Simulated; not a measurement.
## La under changes of volume

One of the cells (36.962 Å³/atom); the others are scaled copies at fixed shape and fractional positions:

```
CELL_PARAMETERS angstrom
3.75000 0.00000 0.00000
-1.87500 3.24760 0.00000
0.00000 0.00000 6.07000
ATOMIC_POSITIONS crystal
La 0.66667 0.33333 0.75000
La 0.33333 0.66667 0.25000
```

This isn't the form of La at room conditions, which is double hcp.

| Item | Value |
| --- | --- |
| Program | unnamed code |
| Functional | r2SCAN |
| Potentials or basis | all-electron LAPW, scalar-relativistic |
| Cutoff | 121 eV (chosen from the basis error) |
| Basis error allowed | 0.001 eV/atom |
| k mesh | 8 × 8 × 5 |
| Occupations | fermi-dirac, width 0.05 eV |
| Spin | no spin polarisation |

| volume (Å³/atom) | energy over the lowest point (meV/atom) | pressure (GPa) |
| --- | --- | --- |
| 34.744 | 27.19 | 2.5 |
| 35.483 | 17.07 | 2.0 |
| 36.222 | 9.24 | 1.4 |
| 36.962 | ? | ? |
| 37.701 | 0.75 | 0.4 |
| 38.440 | 0.00 | -0.1 |
| 39.179 | 1.43 | -0.5 |

Question: What does the run at 36.962 Å³/atom give?

Answer: Energy over the lowest point 3.81 meV/atom; pressure 0.9 GPa.

Worked out: A Birch-Murnaghan fit of order 3 (a polynomial in V^(-2/3)) to the other rows has its minimum at 38.33 Å³/atom with B0 = V·E''(V) = 25 GPa (rough, since the energies scatter) at fixed shape and positions, which overstates the stiffness. It gives 3.84 meV/atom at 36.962 Å³/atom, against the run's 3.81, and -dE/dV = 0.9 GPa, against 0.9.

Energies are extrapolated to zero smearing.

Cost: 7 timed runs behind this (r2SCAN single point; inputs of 2 atoms) took 6.3 to 7.8 s of wall time each (median 6.6 s), on 2 threads of Arm Neoverse V1. Launch command: `dft run input.yaml --threads 2 --pin off --max-ram 6144MiB --backend cpu --events-out ev --progress --plain --runs-dir out`. The hosts were shared with other jobs. The program was a development build.
